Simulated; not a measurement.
TiNi, 2 atoms in the cell. The structure is cubic, space group Pm-3m (No. 221). Conventional cell: a = 2.988 Å, b = 2.988 Å, c = 2.988 Å, α = 90.00°, β = 90.00°, γ = 90.00°. Ni (site symmetry m-3m) has 8 Ti at 2.59 Å as nearest neighbours. Around Ti (site symmetry m-3m) lie 8 Ni at 2.59 Å. The cell comes from a database or a generator and needn't be the stable form of this composition.

- Program: an electronic-structure code
- Task: band structure
- Functional: revPBE
- Potentials or basis: NC
- Cutoff: 1400 eV (not typed: the program's choice for these potentials)
- k mesh: 9 × 9 × 9
- Occupations: fermi-dirac, width 0.025 eV
- Spin: collinear spin, ferrimagnetic start
- Starting moments: [1.0, -0.5] μB
- Hubbard terms: Ni d U = 5.3 eV, Ti d U = 8.0 eV
- Hubbard projectors: atomic
- Path: [["G", "X", "M", "G", "R", "X"], ["M", "R"]]
- Points for each segment of the path: 14
- Double counting: fll (the default)

Potentials or basis: NC.

Launch:

```console
$ dft run input.yaml --threads 1 --pin off --max-ram 2560MiB --backend cpu --events-out ev --progress --plain --runs-dir out
```

Hardware: 1 thread of Intel(R) Xeon(R) CPU @ 2.60GHz (Ice Lake), on a shared host.

Problem. Estimate the wall time of this run.

Solution. Run time: 67 s on 1 thread of Intel(R) Xeon(R) CPU @ 2.60GHz (Ice Lake), with other jobs on the host, peak memory 0.9 GiB. Counts: scf iterations 48, plane waves 3191, k points 35, bands 47.
